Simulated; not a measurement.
HgSe: relaxation of cell and atoms with PBEsol

HgSe:

```
Hg Se
1.0
     0.00000    3.03900    3.03900
     3.03900    0.00000    3.03900
     3.03900    3.03900    0.00000
Hg Se
1 1
Direct
  0.00000 0.00000 0.00000
  0.75000 0.75000 0.75000
```

```json
{
 "Program": "unnamed code",
 "Task": "relaxation of cell and atoms",
 "Functional": "PBEsol",
 "Potentials or basis": "all-electron LAPW, scalar-relativistic",
 "Basis error allowed": "0.001 eV/atom",
 "k mesh": "8 × 8 × 8",
 "Occupations": "fermi-dirac, width 0.05 eV",
 "Spin": "no spin polarisation",
 "Target pressure": "30 GPa"
}
```

The relaxed volume is 21.69 Å³/atom and the relaxed cell is a = 3.944 Å, b = 3.944 Å, c = 3.944 Å, α = 60.00°, β = 60.00°, γ = 60.00°. The space group after relaxing (to 0.05 Å) is F-43m (No. 216), the energy change on relaxing (the enthalpy is what falls) is +501.4 meV/atom and the ionic steps are 6. The pressure after relaxing is 30.0 GPa.

Step by step:
```
step  energy change (eV)  largest force (eV/Å)  volume (Å³)
   1              0.0000                0.0000        56.13
   2              0.3428                0.0000        48.32
   3              1.4597                0.0000        41.27
   4              0.9391                0.0000        43.73
   5              1.0028                0.0000        43.38
   6              1.0028                0.0000        43.38
```

Final structure:
```cif
data_structure
_symmetry_space_group_name_H-M 'P 1'
_symmetry_Int_Tables_number 1
_cell_length_a 3.9441
_cell_length_b 3.9441
_cell_length_c 3.9441
_cell_angle_alpha 60.000
_cell_angle_beta 60.000
_cell_angle_gamma 60.000
_cell_volume 43.38
loop_
_atom_site_label
_atom_site_type_symbol
_atom_site_fract_x
_atom_site_fract_y
_atom_site_fract_z
_atom_site_occupancy
Hg1 Hg 0.00000 0.00000 0.00000 1
Se1 Se 0.75000 0.75000 0.75000 1
```

It took 2.8 min on 1 thread of Arm Neoverse N1, with other jobs on the host, peak memory 0.34 GiB.

Caveat: the volume moved by over 15 %. The run has no spin-orbit coupling, so splittings on Hg are missing.
